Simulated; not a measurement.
Input for the program (plane-wave DFT, PAW):

```yaml
crystal:
  lattice:
    - [0.0, 3.74420257, 3.74420257]
    - [3.74420257, 0.0, 3.74420257]
    - [3.74420257, 3.74420257, 0.0]
  atoms:
    - { symbol: Ca, position: [0.0, 0.0, 0.0] }
    - { symbol: Au, position: [0.75, 0.75, 0.75] }
    - { symbol: Au, position: [0.375, 0.875, 0.375] }
    - { symbol: Au, position: [0.375, 0.375, 0.875] }
    - { symbol: Au, position: [0.375, 0.375, 0.375] }
    - { symbol: Au, position: [0.875, 0.375, 0.375] }
basis:
  ecutwfc: 420
kpoints:
  mp_grid: { grid: [8, 8, 8] }
hamiltonian:
  xc: pbesol
scf:
  occupations: { method: gaussian, width: 0.1 }
output:
  forces: true
  stress: true
  eigenvalues: true
  populations: true
```

Run as
```bash
dft run input.yaml --threads 1 --pin off --max-ram 1331MiB --backend cpu --events-out ev --progress --plain --runs-dir out
```

The calculation used DFT PBEsol, scalar-relativistic, plane waves, PAW.

Part of what the program printed, abridged (final results; tables in files aren't shown):

```
SCF 1 converged in 8 iterations: F = -66831.239932 eV  dr2 = 4.64e-8
SCF converged after 8 iterations
Free energy (F): -66831.239932 eV
Harris-Foulkes:  -66831.239932 eV  (|F-HF|=3.75e-8)
Internal energy: -66831.229620 eV  (E = F + TS)
E sigma→0 (E₀):  -66831.234776 eV
Entropy (-TS):   -0.010312 eV (-1.719 meV/atom)
Fermi energy:    19.340294 eV
--- Per-component energies (eV) ---
  E_band       = -1246.807974
  E_kinetic    = 3315.225349
  E_local      = -10433.511835  (includes V_loc(G=0)·N_el)
  E_nonlocal   = 446.677179
  E_hartree    = 4429.849563
  E_xc         = -1276.633778
  E_vxc        = -1553.856803  (∫ρ·V_xc dr)
  E_paw        = -48663.648328  (= ΣΔE_a)
  E_vpaw       = -1881.027390  (= ΣTr[D̂ρ^β])
  E_aug_tail   = 0.006946  (compensation charges beyond the density's cutoff)
  E_ewald      = -14650.860906
  E_core_change = 1.666190  (= ΣΔE_core)
  E_smearing   = -0.010312  (= −TS)
--- Forces (eV/Å), atoms counted from 1 ---
  atom   1  Ca     0.00000000     0.00000000     0.00000000
  atom   2  Au     0.00000000     0.00000000     0.00000000
  atom   3  Au    -0.11047485     0.11047485    -0.11047485
  atom   4  Au    -0.11047485    -0.11047485     0.11047485
  atom   5  Au     0.11047485     0.11047485     0.11047485
  atom   6  Au     0.11047485    -0.11047485    -0.11047485
--- Stress (GPa, compression-positive) ---
       14.401375       0.000000       0.000000
        0.000000      14.401375       0.000000
        0.000000       0.000000      14.401375
  P = ⅓ Tr σ = 14.4014 GPa (144.014 kbar)
--- Band table (eV; the first three rows and the last of 29) ---
  k-point 0: bands = ["-86.9820", "-86.9522", "-86.9522", "-86.9522", "-86.1752", "-38.7930", "-38.4978", "-38.4978", "-38.4978", "-38.3889", "-38.3889", "-38.2336", "-38.2336", "-38.2336", "-38.2216", "-38.2216", "-38.2216", "-37.5757", "-37.5757", "-37.5757", "-21.2992", "-2.4676", "-2.4676", "-2.4676", "8.7161", "11.0351", "11.4879", "11.4879", "11.4879", "12.5440", "12.5440", "12.9952", "12.9952", "12.9952", "14.7729", "14.7729", "14.9021", "14.9021", "14.9021", "15.6277", "15.6277", "15.6277", "15.9986", "15.9986", "16.0247", "16.0247", "16.0247", "17.8037", "17.8037", "17.8037", "18.5426", "19.2440", "19.2440", "19.2440", "21.2781", "21.4123", "21.4123", "23.4823", "23.4823", "23.4823" ...
  k-point 1: bands = ["-86.9811", "-86.9531", "-86.9522", "-86.9522", "-86.1752", "-38.7811", "-38.4962", "-38.4927", "-38.4927", "-38.3862", "-38.3862", "-38.2477", "-38.2373", "-38.2373", "-38.2258", "-38.2258", "-38.2215", "-37.5758", "-37.5757", "-37.5757", "-21.2991", "-2.4694", "-2.4674", "-2.4674", "8.8636", "11.1476", "11.5328", "11.5720", "11.5720", "12.5975", "12.5975", "12.9354", "13.0422", "13.0422", "14.7086", "14.7086", "14.8338", "14.9111", "14.9111", "15.5389", "15.5389", "15.6192", "15.8103", "15.8103", "15.8176", "16.2368", "16.2368", "17.4085", "17.4085", "17.7716", "17.8037", "19.2378", "19.4149", "19.4149", "21.4582", "21.4582", "21.5641", "23.5769", "23.5769", "23.7731" ...
  k-point 2: bands = ["-86.9789", "-86.9553", "-86.9522", "-86.9522", "-86.1752", "-38.7502", "-38.4905", "-38.4804", "-38.4804", "-38.3766", "-38.3766", "-38.2858", "-38.2569", "-38.2569", "-38.2288", "-38.2288", "-38.2215", "-37.5761", "-37.5756", "-37.5756", "-21.2989", "-2.4737", "-2.4669", "-2.4669", "9.2619", "11.4383", "11.6955", "11.7816", "11.7816", "12.7615", "12.7615", "12.8068", "13.1967", "13.1967", "14.5316", "14.5593", "14.5593", "14.7873", "14.7873", "15.2981", "15.3992", "15.3992", "15.5986", "15.7302", "15.7302", "16.3175", "16.3175", "16.5500", "16.7044", "16.7044", "17.8036", "19.0390", "19.6476", "19.6476", "21.5784", "21.5784", "22.1093", "23.5846", "23.5846", "23.7635" ...
  k-point 28: bands = ["-86.9671", "-86.9671", "-86.9522", "-86.9522", "-86.1752", "-38.5945", "-38.5944", "-38.4183", "-38.4180", "-38.3575", "-38.3568", "-38.3304", "-38.3302", "-38.2629", "-38.2628", "-38.2570", "-38.2569", "-37.5762", "-37.5757", "-37.5756", "-21.2983", "-2.4742", "-2.4710", "-2.4689", "11.2817", "11.3053", "12.3277", "12.5201", "12.7742", "12.9067", "12.9130", "13.0671", "13.4508", "13.4976", "13.8341", "13.8921", "14.0537", "14.1320", "14.1626", "14.5423", "14.8229", "14.8754", "15.1233", "15.1827", "15.7549", "15.9714", "16.0762", "16.2539", "16.3217", "16.6480", "16.7087", "17.0664", "17.8303", "21.1826", "21.5800", "22.5213", "22.6392", "23.0872", "24.3360", "24.460 ...
--- Löwdin populations: 6 sites ---
  site symbol q [e]
     0     Ca      8.8019
     1     Au     19.1660
     2     Au     18.9374
     3     Au     18.9374
     4     Au     18.9374
     5     Au     18.9374
  spilling = 0.012216 (of n_electrons = 105.000000)
```

Self-consistency was reached.

Spin–orbit coupling is left out, which can shift energies with elements as heavy as these.

The PBEsol single point behind this (6 atoms in its input) needed 42 s of wall time on one thread (processor not recorded). The program was a development build.
